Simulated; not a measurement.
The geometry is COD entry 1523511, unchecked; take it as a test cell.

VIr3: DFT, PBE, all-electron PAW with datasets made for the crystal, scalar-relativistic.

```yaml
crystal:
  lattice:
    - [3.812, 0.0, 0.0]
    - [0.0, 3.812, 0.0]
    - [0.0, 0.0, 3.812]
  atoms:
    - { symbol: V, position: [0.0, 0.0, 0.0], spin: 1.5 }
    - { symbol: Ir, position: [0.0, 0.5, 0.5] }
    - { symbol: Ir, position: [0.5, 0.0, 0.5] }
    - { symbol: Ir, position: [0.5, 0.5, 0.0] }
magnetization:
  spin_polarized: true
kpoints:
  mp_grid: { grid: [11, 11, 11] }
  band_path:
    path:
      - [0.0, 0.0, 0.0]
      - [0.0, 0.5, 0.0]
      - [0.5, 0.5, 0.0]
      - [0.0, 0.0, 0.0]
      - [0.5, 0.5, 0.5]
      - [0.0, 0.5, 0.0]
      - [0.5, 0.5, 0.5]
      - [0.5, 0.5, 0.0]
    npoints: 8
scf:
  occupations: { method: fermi_dirac, width: 0.05 }
hamiltonian:
  xc: pbe
  pseudopotentials: { kind: all_electron, datasets: crystal }
output:
  forces: true
  stress: true
  eigenvalues: true
  efg: { contact_densities: true }
```

Output:

```
hamiltonian.pseudopotentials.datasets: crystal makes datasets for this crystal and solves the spheres of its atoms anew in each pass: cutoff 300.0 eV, the density's 1200.0 eV; for an error of 0.50 meV an atom under PBE, 2.0 meV for the cell; an energy difference from a run of another recipe may be off by several times the error for the cell, under r2SCAN by more, where some 0.1 meV an atom stays at smaller errors; V in spheres of 1.344 Å, 13 of its electrons in bands; Ir in spheres of 1.344 Å, 17 of its electrons in bands
band count auto-derived: 41 (N_el = 64.0; filled up to band 32; 40 by the electrons, moments and atoms)
Ir: output.efg is read without spin–orbit coupling, which moves field gradients at and beside such atoms by some per cent and up to a factor of two; PAW files take it under magnetization.noncollinear and magnetization.spin_orbit
Engine: dft
Pseudopotentials: kind: all_electron
Pseudopotential: V, paw, valence charge 13, recommended cutoff 300 eV (normal), Koelling and Harmon's equation, gaussian nucleus
Pseudopotential: Ir, paw, valence charge 17, recommended cutoff 300 eV (normal), Koelling and Harmon's equation, gaussian nucleus
Functional definition: PBE
  parameter kappa = 0.804
  parameter beta = 0.06672455060314922
  exchange = pbe_x(kappa = kappa, mu = beta*pi^2/3)
  correlation = pbe_c(beta = beta)
a search for the magnetic state begins, with frozen cores and fixed partial waves. It gives no result and prints no iterations
the search for the magnetic state of this step took 13 SCF iterations with frozen cores. It stayed in its first state, in which the spheres begin
Crystal: 4 atoms, lattice volume = 55.393 Å³
Basis set: ecut = 300 eV, 619 PW (Γ), exchange–correlation on 48×48×48 points (8 copies of the dense FFT grid, shifted against one another)
Bands: 41, of which v1, the nominal top of the filled ones, is band 32 counted from 1 (31 counted from 0)
Symmetry: 48 space group operations
Space group: Pm-3m (ITA 221), of the structure as read, at distance tolerance 3.8e-5 Å
Magnetic group: BNS 221.92 (UNI 1594), of the structure as read, at distance tolerance 3.8e-5 Å
k-points: 56 of 1331
Non-local potential: V, projectors of the file, l = 0: 2, l = 1: 2, l = 2: 2
Non-local potential: Ir, projectors of the file, l = 0: 2, l = 1: 2, l = 2: 2
PAW form: soft (Blöchl's): semilocal exchange-correlation on the pseudo side does not see the compensation charge
PAW one-centre angular grid: V, 590 points (default); XC on its mesh's 1939 points in the sphere
PAW one-centre angular grid: Ir, 590 points (default); XC on its mesh's 1809 points in the sphere
Initial density: read from a saved state, or passed on in memory by an earlier SCF of this step, an earlier step, the calling program or the single point that the run made first
Starting moments: Σ|m| = 1.5 μB on 1 of 4 sites; this step starts from the density that it was given
Initial wavefunctions: pseudopotential atomic-orbital guess
Functional: x = pbe(κ = 0.804, μ = 0.2195149727645171), c = pbe(β = 0.06672455060314922)
iter 1 solved again at ethr=5.10e-5 eV; its pass at ethr=1.00e-1 eV (dr2=3.26e-2 eV) is discarded
SCF iter   1: F=—  HF=-1480911.987811 eV  |F-HF|=—  |Δ(HF+E_count)|=         —  Δρ=6.81e-3 (↑6.81e-3 ↓6.81e-3)  dr2=6.66e-2  dr2_m=2.12e-12  M=0.000 μB ∫|m|=0.000 μB  β_m=0.30  ethr=5.10e-5  ⟨swp⟩=4.1  Hψ=26378  notcnv=0
preconditioner: auto → Kerker (q_TF=auto, 2.795 Å⁻¹)  [metal: Δε(μ)=0.043 eV  Ē_g=6.766 eV  σ=0.050 eV  W_gap=0.21  n_scr=18 (ndim 8)  ℏωp=28.2 eV  f_vac=0.000  D(μ)=2.26/eV (n_scr^D=18)]
spin=Collinear: Kerker preconditioning applied to the charge; magnetization (m = ρ↑ − ρ↓) channel mixes plain (no charge-response kernel on spin).
SCF iter   2: F=—  HF=-1480911.982700 eV  |F-HF|=—  |Δ(HF+E_count)|=   5.11e-3  Δρ=1.16e-2 (↑1.16e-2 ↓1.16e-2)  dr2=3.36e-1  dr2_m=3.03e-12  M=0.000 μB ∫|m|=0.000 μB  β_m=0.45  ethr=5.10e-5  ⟨swp⟩=3.2  Hψ=10718  notcnv=0
SCF iter   3: F=—  HF=-1480911.976996 eV  |F-HF|=—  |Δ(HF+E_count)|=   5.70e-3  Δρ=4.55e-3 (↑4.55e-3 ↓4.55e-3)  dr2=6.79e-2  dr2_m=1.18e-12  M=0.000 μB ∫|m|=0.000 μB  β_m=0.54  ethr=5.10e-5  ⟨swp⟩=3.0  Hψ=11676  notcnv=0
SCF iter   4: F=—  HF=-1480911.963228 eV  |F-HF|=—  |Δ(HF+E_count)|=   1.38e-2  Δρ=1.51e-3 (↑1.51e-3 ↓1.51e-3)  dr2=9.14e-3  dr2_m=5.64e-13  M=0.000 μB ∫|m|=0.000 μB  β_m=0.77  ethr=5.10e-5  ⟨swp⟩=2.4  Hψ=8924  notcnv=0
SCF iter   5: F=—  HF=-1480911.969149 eV  |F-HF|=—  |Δ(HF+E_count)|=   5.92e-3  Δρ=2.36e-3 (↑2.36e-3 ↓2.36e-3)  dr2=2.12e-2  dr2_m=2.72e-13  M=0.000 μB ∫|m|=0.000 μB  β_m=0.77  ethr=1.43e-5  ⟨swp⟩=2.4  Hψ=8292  notcnv=0
SCF iter   6: F=—  HF=-1480911.968314 eV  |F-HF|=—  |Δ(HF+E_count)|=   8.36e-4  Δρ=7.83e-4 (↑7.83e-4 ↓7.83e-4)  dr2=2.36e-3  dr2_m=1.90e-13  M=0.000 μB ∫|m|=0.000 μB  β_m=0.83  ethr=1.43e-5  ⟨swp⟩=2.0  Hψ=8246  notcnv=0
iter 7 solved again at ethr=2.96e-7 eV; its pass at ethr=3.70e-6 eV (dr2=1.90e-4 eV) is discarded
SCF iter   7: F=—  HF=-1480911.968221 eV  |F-HF|=—  |Δ(HF+E_count)|=   9.25e-5  Δρ=2.33e-4 (↑2.33e-4 ↓2.33e-4)  dr2=1.89e-4  dr2_m=8.47e-14  M=0.000 μB ∫|m|=0.000 μB  β_m=0.83  ethr=2.96e-7  ⟨swp⟩=2.0  Hψ=17892  notcnv=0
SCF iter   8: F=—  HF=-1480911.968207 eV  |F-HF|=—  |Δ(HF+E_count)|=   1.42e-5  Δρ=4.05e-5 (↑4.05e-5 ↓4.05e-5)  dr2=6.83e-6  dr2_m=4.81e-14  M=0.000 μB ∫|m|=0.000 μB  β_m=0.87  ethr=2.96e-7  ⟨swp⟩=2.0  Hψ=8238  notcnv=0
SCF iter   9: F=—  HF=-1480911.968209 eV  |F-HF|=—  |Δ(HF+E_count)|=   1.96e-6  Δρ=7.38e-5 (↑7.38e-5 ↓7.38e-5)  dr2=2.16e-5  dr2_m=2.55e-14  M=0.000 μB ∫|m|=0.000 μB  β_m=0.87  ethr=1.07e-8  ⟨swp⟩=2.3  Hψ=8280  notcnv=0
SCF iter  10: F=-1480911.968208 eV  HF=-1480911.968208 eV  |F-HF|=5.47e-8  |Δ(HF+E_count)|=   1.17e-6  Δρ=3.72e-6 (↑3.71e-6 ↓3.72e-6)  dr2=6.10e-8  dr2_m=1.36e-14  M=0.000 μB ∫|m|=0.000 μB  ethr=1.07e-8  ⟨swp⟩=2.1  Hψ=8256  notcnv=0
WARN: the starting moments were not kept: the SCF closed with an absolute magnetisation of 5.3e-7 μB, where they sum to 1.5 μB in size (1 site). That is at most 0.1 of that sum. Measured as dr2_m measures the in/out step, that magnetisation stands 7.0e-14 eV from none, at or under the dr2_threshold of 1.0e-7 eV: it is no larger than a step whose dr2_m would equal this threshold. The system may hold no moment; this SCF shows only that its start led to no more than that. This SCF took its magnetisation from a saved state (the deck's checkpoint.read, a session's seed or a resume), or from the single point or search that the run made first, and not from the starting moments. Where the run's atoms have moved since that state, how it is taken is a key of its own (checkpoint.density_extrapolation: follow_atoms, where typed, takes the whole of its magnetisation to them with its atoms, but for some exceptions; the density_extrapolation keyword of a session's seed is the same key). To be rid of a resumed run's state, run its deck in a fresh run directory. To be rid of the state of a single point that the run made first, give starting moments in the input or, where a deck that gives them still makes one, type scf.lower_state_search: off. To try another start, run it without that state. A second SCF, from the converged charge density, with the starting moments and any scf.initial_density.shell_occupations laid on it anew, would have followed, and was not run: the deck does not ask for one (magnetization.retry_lost_moments is false, the default). To let it run, set magnetization.retry_lost_moments: true and run the deck again, where that key's refused combinations let it; where memory then withholds it, that run's warning says so.
SCF 1 converged in 10 iterations: F = -1480911.968220 eV  dr2 = 6.10e-8
  Residual-converged pass: ⟨swp⟩=3.7  Hψ=9988  notcnv=0  max |occ|·‖R‖ = 6.6e-6 eV (tolerance 6.7e-6 eV)  dr2=5.61e-8  dr2_m=1.36e-14  dr2_onsite=1.34e-8  max |Δocc| = 1.6e-9
  greatest PAW one-centre occupation: 1.007 electrons in one spin orbital (limit 2), on the V atom at site 0 (counted from 0), in its partial waves of l = 1
NSCF: frozen V_eff on 57 k-points
SCF converged after 10 iterations
Magnetization: 0.0000 μB (32.0000 up, 32.0000 down)
Absolute magnetization: 0.0000 μB (∫|ρ↑−ρ↓|)
Spin contamination: -0.1365 ħ² per cell (⟨S²⟩ above its minimum at these occupations)
Per-site moments (μB) at R_I (Å): [(2.8458495468291576e-7, 1.1118900580767865), (-7.051222389380538e-8, 1.1118900580767865), (-7.051222330010057e-8, 1.1118900580767865), (-7.051222387494895e-8, 1.1118900580767865)]
Free energy (F): -1480911.968220 eV
Harris-Foulkes:  -1480911.968220 eV  (|F-HF|=5.47e-8)
Internal energy: -1480911.949848 eV  (E = F + TS)
E sigma→0 (E₀):  -1480911.959034 eV
Entropy (-TS):   -0.018372 eV (-4.593 meV/atom)
Past the cutoff: the bands carry plane waves up to 1.75 times it, of which those up to 1.5 times it add -0.000276 eV an atom, each by itself; the spheres take 0.000169 eV an atom off the energy for waves past 1.75 times it
By the cutoff:   a pressure is off by up to 0.006 GPa (1.2 times the spheres' own share and the shells' term, over an atom's volume, and 0.004 GPa: a bound that held against runs at twice the plane waves)
Past the cutoffs: a stress includes 0.0011 GPa for waves and charges beyond them, in addition to the slope of what the spheres take
In the spheres:  the bands' charges fall short by 2.3e-7 e at most (sound up to 1e-3)
Fermi energy:    28.670307 eV
--- Per-component energies (eV) ---
  The terms above E_closure are by the made datasets' own strengths, without shells solved beside the bands.
--- Forces (eV/Å), atoms counted from 1 ---
  atom   1  V      0.00000000     0.00000000    -0.00000000
  atom   2  Ir    -0.00000000    -0.00000000     0.00000000
  atom   3  Ir     0.00000000     0.00000000     0.00000000
  atom   4  Ir    -0.00000000     0.00000000    -0.00000000
  max |Σ_I F_I| component: 8.81e-30 eV/Å
--- Stress (GPa, compression-positive) ---
        5.770590       0.000000       0.000000
        0.000000       5.770590       0.000000
        0.000000       0.000000       5.770590
  P = ⅓ Tr σ = 5.7706 GPa (57.706 kbar)
--- PAW observables at the nuclei: V_zz in 10²¹ V/m², potentials from the cell's mean, atoms counted from 1 ---
  atom   1  V  V_zz =    -0.000000   η = 0.0000   by run symmetry: forbidden
            electrostatic potential = -2707.958339 V   contact ρ = 66058.206873 e/Å³   contact ρ_s (e/Å³): all electrons -0.000000, valence +0.000001
  atom   2  Ir V_zz =    -4.090732   η = 0.0000   by run symmetry: allowed
            electrostatic potential = -15795.237473 V   contact ρ = 11159997.143520 e/Å³   contact ρ_s (e/Å³): all electrons -0.000001, valence -0.000000
  atom   3  Ir V_zz =    -4.090732   η = 0.0000   by run symmetry: allowed
            electrostatic potential = -15795.237471 V   contact ρ = 11159997.143475 e/Å³   contact ρ_s (e/Å³): all electrons -0.000001, valence -0.000000
  atom   4  Ir V_zz =    -4.090732   η = 0.0000   by run symmetry: allowed
            electrostatic potential = -15795.237475 V   contact ρ = 11159997.143619 e/Å³   contact ρ_s (e/Å³): all electrons -0.000001, valence -0.000000
--- Band table (eV; the first three rows and the last of 112) ---
  k-point 0 ↑: bands = ["-63.8828", "-63.8100", "-63.8100", "-36.2206", "-21.0252", "-21.0252", "-21.0252", "-20.6601", "-20.6601", "-20.6601", "-20.4557", "-20.4557", "-20.4557", "-10.0338", "-10.0338", "-10.0338", "18.4442", "21.2330", "21.8630", "21.8630", "22.1659", "22.1659", "22.1659", "25.8822", "25.8822", "25.8822", "28.2971", "28.2971", "29.9716", "30.4655", "30.4655", "30.6089", "30.6089", "30.6089", "30.9276", "30.9276", "30.9276"]
  k-point 1 ↑: bands = ["-63.8815", "-63.8113", "-63.8100", "-36.2207", "-21.0186", "-21.0186", "-21.0143", "-20.6620", "-20.6620", "-20.6607", "-20.4679", "-20.4605", "-20.4605", "-10.0359", "-10.0344", "-10.0344", "18.5646", "21.3159", "21.9081", "21.9672", "22.2127", "22.2458", "22.2458", "25.7953", "25.9290", "25.9290", "28.1799", "28.3241", "29.5387", "29.5387", "29.8307", "30.2955", "30.4051", "30.4925", "30.6093", "30.6740", "30.6740"]
  k-point 2 ↑: bands = ["-63.8777", "-63.8151", "-63.8100", "-36.2207", "-20.9999", "-20.9999", "-20.9824", "-20.6683", "-20.6683", "-20.6625", "-20.5034", "-20.4736", "-20.4736", "-10.0415", "-10.0359", "-10.0359", "18.9163", "21.5515", "22.0295", "22.2700", "22.3488", "22.4834", "22.4834", "25.5538", "26.0564", "26.0564", "27.8406", "28.3528", "28.3528", "28.3977", "29.2650", "29.4001", "30.0600", "30.2374", "30.2374", "30.2641", "30.6105"]
  k-point 55 ↓: bands = ["-63.8350", "-63.8335", "-63.8335", "-36.2195", "-21.2100", "-20.9575", "-20.9567", "-20.9567", "-20.4951", "-20.4951", "-20.4692", "-20.4692", "-20.4688", "-10.0400", "-10.0389", "-10.0389", "21.3928", "21.4763", "21.4763", "21.8317", "24.9221", "24.9221", "25.0241", "25.6398", "25.8015", "25.8015", "26.4821", "26.4821", "27.9555", "28.0584", "28.0584", "28.2568", "30.0115", "30.1391", "30.1391", "30.4716", "30.4716"]
```

The run behind this (4 atoms in its input) took 1.7 min of wall time on one thread (processor not recorded). The program was a development build.
